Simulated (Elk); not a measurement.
Fe under changes of volume

One of the cells (11.664 Å³/atom); the others are scaled copies at fixed shape and fractional positions:

```
Fe
1.0
     0.00000    1.95460    1.97812
     1.50836    0.00000    1.97812
     1.50836    1.95460    0.00000
Fe
1
Cartesian
  0.0000 0.0000 0.0000
```

| Quantity | Value |
| --- | --- |
| Program | Elk 11.2.3 (patched build) |
| Functional | PBE |
| Potentials or basis | APW+lo converged |
| rgkmax | 10 |
| k mesh | 13 × 13 × 13 |
| Occupations | fermi-dirac, width 0.05 eV |
| Spin | collinear spin, ferromagnetic start |
| Seed fields in the spheres | [3.0] a.u. |

```tsv
volume (Å³/atom)	energy over the lowest point (meV/atom)	moment (μB per cell)
10.749	19.23	2.06
10.978	?	?
11.207	0.00	2.13
11.664	4.48	2.22
11.893	12.89	2.27
12.121	25.10	2.32
```

Question: What does the run at 10.978 Å³/atom give?

Answer: Energy over the lowest point 6.17 meV/atom; moment 2.09 μB per cell.

Worked out: A Birch-Murnaghan fit of order 3 (a polynomial in V^(-2/3)) to the other rows has its minimum at 11.33 Å³/atom with B0 = V·E''(V) = 183 GPa (rough, since the energies scatter) at fixed shape and positions, which overstates the stiffness. It gives 6.16 meV/atom at 10.978 Å³/atom, against the run's 6.17. A parabola through the other rows of the moment, of slope 0.158 μB per Å³/atom there, gives 2.09 μB, against the run's 2.09.

Energies are extrapolated to zero smearing.

Caveats: no other magnetic states were tried.

Timing: 6 timed runs behind this (PBE equation of state) needed 2.3 to 2.5 min of wall time each (median 2.4 min), on 4 threads of Arm Neoverse V2. Launch command: `OMP_NUM_THREADS=4 elk`. The hosts were shared, so the times are rough.
